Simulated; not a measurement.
## Band structure of ScPd3

```
CELL_PARAMETERS angstrom
3.96900 0.00000 0.00000
0.00000 3.96900 0.00000
0.00000 0.00000 3.96900
ATOMIC_POSITIONS crystal
Sc 0.00000 0.00000 0.00000
Pd 0.00000 0.50000 0.50000
Pd 0.50000 0.00000 0.50000
Pd 0.50000 0.50000 0.00000
```

Atoms are numbered in the order listed.

The cell is COD entry 1523568, as deposited and not checked against the literature; nothing was relaxed.

Spin polarisation is left out, and whether a magnetic state lies lower isn't shown here.

These are results of DFT, PBE, all-electron LAPW, scalar-relativistic, not measurements.

Sampling and basis: a Γ-centred 8×8×8 k mesh, Fermi–Dirac smearing of 0.05 eV, basis error target 1 meV/atom, no spin polarisation.

Points in fractions of the reciprocal vectors of this cell: Γ (0, 0, 0), X (0, 0.5, 0), M (0.5, 0.5, 0), R (0.5, 0.5, 0.5). The path joins them by straight lines in the order Γ–X–M–Γ–R–X–R–M; legs that retrace an earlier one aren't tabulated. Energies are in eV from the Fermi level.

Q: Metal or insulator at this level of theory?

A: No gap opens: metallic or semimetallic.

Q: Tabulate bands 43 to 50, counted from the lowest band of the run, along the path.

A: 
```tsv
k (1/Å)	point	band 43	band 44	band 45	band 46	band 47	band 48	band 49	band 50
0.00	Γ	-0.93	-0.30	0.14	0.14	0.14	3.01	3.01	3.38
0.11		-0.92	-0.34	0.01	0.01	0.14	2.69	2.98	3.18
0.23		-0.91	-0.44	-0.33	-0.33	0.14	1.98	2.87	2.87
0.34		-0.91	-0.77	-0.77	-0.61	0.14	1.11	2.57	2.57
0.45		-1.21	-1.21	-0.97	-0.76	0.14	0.20	2.27	2.27
0.57		-1.52	-1.52	-1.19	-0.78	-0.63	0.14	2.03	2.03
0.68		-1.62	-1.62	-1.41	-1.27	-0.78	0.14	1.86	1.86
0.79	X	-1.63	-1.63	-1.52	-1.50	-0.77	0.14	1.80	1.80
0.90		-1.85	-1.63	-1.49	-1.28	-0.82	0.05	1.82	1.84
1.02		-1.88	-1.61	-1.47	-1.01	-0.94	-0.17	1.88	1.95
1.13		-1.92	-1.59	-1.45	-1.13	-0.78	-0.47	1.94	2.06
1.24		-1.98	-1.56	-1.51	-1.37	-0.77	-0.62	2.01	2.14
1.36		-2.05	-1.66	-1.63	-1.52	-1.05	-0.58	2.07	2.09
1.47		-1.98	-1.92	-1.80	-1.49	-1.24	-0.63	2.11	2.11
1.58	M	-2.02	-1.88	-1.88	-1.47	-1.31	-0.68	2.13	2.13
1.74		-1.96	-1.89	-1.81	-1.52	-1.17	-0.56	2.08	2.11
1.90		-1.73	-1.67	-1.65	-1.50	-0.86	-0.24	2.01	2.08
2.06		-1.73	-1.54	-1.32	-1.13	-0.54	0.19	2.01	2.18
2.22		-1.33	-1.17	-1.08	-0.78	-0.26	0.83	2.12	2.44
2.38		-0.98	-0.87	-0.58	-0.49	-0.04	1.70	2.35	2.76
2.54		-0.94	-0.38	-0.11	-0.07	0.09	2.63	2.70	3.04
2.70	Γ	-0.93	-0.30	0.14	0.14	0.14	3.01	3.01	3.38
2.90		-0.98	-0.42	-0.20	-0.20	0.06	2.53	2.69	2.69
3.09		-1.11	-1.01	-1.01	-0.83	-0.03	1.51	2.39	2.39
3.29		-1.83	-1.41	-1.27	-1.27	-0.09	0.74	2.16	2.16
3.49		-1.96	-1.96	-1.43	-1.43	-0.13	0.41	1.94	1.94
3.68		-2.00	-1.34	-1.34	-1.30	-0.17	0.53	1.74	1.74
3.88		-1.88	-0.68	-0.68	-0.19	0.09	0.89	1.43	1.43
4.07	R	-1.86	-0.20	-0.20	-0.20	0.94	1.14	1.14	1.14
4.23		-1.85	-0.57	-0.51	-0.22	0.39	0.85	1.36	1.42
4.39		-1.84	-1.34	-1.06	-0.41	-0.26	0.25	1.67	1.81
4.55		-1.95	-1.76	-1.48	-1.00	-0.32	-0.26	1.90	2.01
4.71		-1.86	-1.63	-1.48	-1.42	-0.54	-0.35	2.01	2.08
4.87		-1.71	-1.65	-1.57	-1.13	-0.81	-0.27	1.93	2.06
5.03		-1.85	-1.64	-1.50	-1.17	-0.86	-0.02	1.84	1.89
5.19	X	-1.63	-1.63	-1.52	-1.50	-0.77	0.14	1.80	1.80
6.31	R	-1.86	-0.20	-0.20	-0.20	0.94	1.14	1.14	1.14
6.43		-1.84	-0.37	-0.37	-0.24	0.64	0.98	1.28	1.28
6.54		-1.79	-0.74	-0.74	-0.35	0.05	0.61	1.54	1.54
6.65		-1.72	-1.17	-1.17	-0.58	-0.52	0.19	1.78	1.78
6.76		-1.64	-1.56	-1.56	-1.17	-0.74	-0.19	1.96	1.96
6.88		-1.81	-1.81	-1.68	-1.55	-0.98	-0.46	2.06	2.06
6.99		-2.05	-1.88	-1.88	-1.50	-1.20	-0.63	2.11	2.11
7.10	M	-2.02	-1.88	-1.88	-1.47	-1.31	-0.68	2.13	2.13
```

Run time: the run behind this (4 atoms in its input) took 50 s of wall time on one thread of AMD EPYC 9R14 (Zen 4). Launch command: `dft run input.yaml --threads 1 --pin off --max-ram 3072MiB --backend cpu --events-out ev --progress --plain --runs-dir out`. The host was shared, so the time is rough. The program was a development build.
